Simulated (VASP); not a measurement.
The system is CeO2.

```
Ce O
1.0
     0.00000    2.70365    2.70365
     2.70365    0.00000    2.70365
     2.70365    2.70365    0.00000
Ce O
1 2
Cartesian
  0.0000 0.0000 0.0000
  4.0555 4.0555 4.0555
  1.3518 1.3518 1.3518
```

Base run:

- Program: VASP 6.6.1
- Functional: PBE
- Potentials or basis: VASP PAW PBE potentials, release 64 (Ce, O)
- Cutoff: 520 eV
- k mesh: 10 × 10 × 10
- Occupations: gaussian, width 0.02 eV
- Spin: collinear spin, ferromagnetic start
- Starting moments: [1.0, 0.0, 0.0] μB

Its results: band gap on the k mesh 1.98 eV, indirect (least direct gap 2.05 eV); pressure 5.8 GPa; net moment 0.00 μB per cell.

Question: The run is repeated on the same cell with these changes: functional from PBE to PBEsol. What comes out?

Answer: Band gap on the k mesh 1.98 eV, indirect (least direct gap 2.05 eV); pressure -1.0 GPa; net moment 0.00 μB per cell.

PBEsol binds more tightly than PBE, so the same cell stands under less pressure.

Caveats: the magnetic or orbital state may not be the lowest; spin-orbit coupling is left out, which moves the levels of the heavy elements; without U or exact exchange the f levels are misplaced, which can shift volumes; the PAW data sets were made with another functional, which shifts forces and pressure a little (some runs).

Not every run made on this cell is shown here.

Wall-clock times with 3 atoms in the input: PBE band structure, 3.1 min; PBEsol band structure, 3.4 min. They ran on one MPI rank of AMD EPYC 9R45 (Zen 5). Launch command: `mpirun -np 1 vasp_std > vasp.out`. This isn't a like-for-like benchmark. The hosts were shared with other jobs, which can slow a run.
